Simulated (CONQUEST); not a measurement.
PbO (Litharge), 4 atoms in the cell. The typed cell holds 4 atoms: a = 3.990 Å, b = 3.990 Å, c = 5.010 Å, α = 90.00°, β = 90.00°, γ = 90.00°.  The cell isn't the ideal one: atoms moved at random, drawn with an rms of 0.05 Å.

- Program: CONQUEST 1.3
- Task: single point
- Functional: PBE
- Potentials or basis: PseudoDojo NC PBE, DZP, grid cutoff 100 Ha
- k mesh: 7 × 7 × 6
- Occupations: fermi-dirac, width 0.05 eV
- Spin: no spin polarisation
- Solver: diagonalisation
- SCF tolerance: 1e-06

Potentials or basis: PseudoDojo NC PBE, DZP, grid cutoff 100 Ha.

Command:

```sh
$ OMP_NUM_THREADS=1 Conquest
```

Hardware: 1 thread of Intel(R) Xeon(R) 6975P-C (Granite Rapids), on a shared host.

Question: How long does it take, and how much memory?

Answer: Wall time 65 s on 1 thread of Intel(R) Xeon(R) 6975P-C (Granite Rapids), on a shared host, peak memory 0.46 GiB. Counts: scf iterations 9, k points 148, basis 62.
